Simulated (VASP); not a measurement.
The system is In2Au.

```
Au In
1.0
     0.00000    3.25100    3.25100
     3.25100    0.00000    3.25100
     3.25100    3.25100    0.00000
Au In
1 2
Direct
  0.00000 0.00000 0.00000
  0.75000 0.75000 0.75000
  0.25000 0.25000 0.25000
```

| Property | Result |
| --- | --- |
| Program | VASP 6.6.1 |
| Task | relaxation of cell and atoms |
| Functional | revPBE |
| Potentials or basis | VASP PAW PBE potentials, release 64 (Au, In_d) |
| Cutoff | 600 eV |
| k mesh | 7 × 7 × 7 |
| Occupations | fermi-dirac, width 0.05 eV |
| Spin | no spin polarisation |

At the start: pressure 7.7 GPa; volume 22.91 Å³/atom.

Where does the relaxation end?

Over 3 steps the energy falls by 64.3 meV/atom and the volume is 25.85 Å³/atom (+12.8 %); space group Fm-3m (No. 225, to 0.05 Å).

Step by step:
| step | energy change (eV) | largest force (eV/Å) | pressure (GPa) | volume (Å³) |
| --- | --- | --- | --- | --- |
| 1 | 0.0000 | 0.0000 | 7.71 | 68.72 |
| 2 | -0.1791 | 0.0000 | -1.55 | 80.27 |
| 3 | -0.1930 | 0.0000 | -0.01 | 77.55 |

Final structure:
```cif
data_structure
_symmetry_space_group_name_H-M 'P 1'
_symmetry_Int_Tables_number 1
_cell_length_a 4.7866
_cell_length_b 4.7866
_cell_length_c 4.7866
_cell_angle_alpha 60.000
_cell_angle_beta 60.000
_cell_angle_gamma 60.000
_cell_volume 77.55
loop_
_atom_site_label
_atom_site_type_symbol
_atom_site_fract_x
_atom_site_fract_y
_atom_site_fract_z
_atom_site_occupancy
Au1 Au 0.00000 0.00000 0.00000 1
In1 In 0.75000 0.75000 0.75000 1
In2 In 0.25000 0.25000 0.25000 1
```

Caveat: the PAW data sets were made with another functional, which shifts forces and pressure a little; the volume moved by +13 % from the deposited cell, more than functionals usually miss.

The revPBE cell relaxation behind this (3 atoms in its input) needed 2.3 min of wall time on one MPI rank of Intel Xeon Platinum 8488C (Sapphire Rapids). Command: `mpirun -np 1 vasp_std > vasp.out`. The host was shared with other jobs.
